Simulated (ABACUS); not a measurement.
Crystal: LaN.

```
La N
1.0
     4.45848    0.00000    0.00000
     0.00000    4.45848    0.00000
     0.00000    0.00000    3.75611
La N
2 2
Direct
  0.00000 0.50000 0.73851
  0.50000 0.00000 0.26149
  0.00000 0.00000 0.00000
  0.50000 0.50000 0.00000
```

The cell comes from a database or a generator and needn't be the stable form of this composition.

* Program: ABACUS 3.10.1
* Task: single point
* Functional: PBEsol
* Potentials or basis: PseudoDojo NC SR 0.4.1 PBEsol standard
* Cutoff: 1510 eV
* Density cutoff: 6041 eV
* Basis: plane waves
* k mesh: 6 × 6 × 7
* Occupations: fermi-dirac, width 0.05 eV
* Spin: no spin polarisation

On this cell: pressure -4.3 GPa; largest force 0.167 eV/Å; band gap on the k mesh 1.64 eV, indirect (least direct gap 1.91 eV).

The same run follows on a disturbed copy (atoms moved at random, drawn with an rms of 0.05 Å):

```
La N
1.0
     4.45848    0.00000    0.00000
     0.00000    4.45848    0.00000
     0.00000    0.00000    3.75611
La N
2 2
Direct
  0.99752 0.51356 0.73034
  0.49112 0.00107 0.26197
  0.00232 0.00734 0.00886
  0.49453 0.48847 0.01538
```

What changes?

The energy moves by +16.3 meV/atom; pressure -4.9 GPa; largest force 0.804 eV/Å; band gap on the k mesh 1.64 eV, indirect (least direct gap 1.88 eV).

Forces on the atoms (eV/Å):
```
La  -0.068 -0.467  0.651
La   0.207  0.197  0.004
N   -0.202 -0.277 -0.300
N    0.064  0.546 -0.355
```

Stress tensor (GPa, compression positive):
```
-5.38  0.12  0.47
 0.12 -4.85  0.58
 0.47  0.58 -4.47
```

Caveats: there are fewer bands than atomic start orbitals, so a level may be missed at k points of high symmetry; spin-orbit coupling is left out, which moves the levels of the heavy elements; an odd mesh through Γ misses points on the zone boundary, where band edges often lie.

Cost: of two timed runs behind this (PBEsol single point; inputs of 4 atoms), the shorter took 53 s of wall time and the longer 4 min, on 4 MPI ranks of Intel Xeon 6975P-C (Granite Rapids). Launch command: `OMP_NUM_THREADS=1 mpirun -np 4 abacus > log`. The hosts were shared with other jobs.
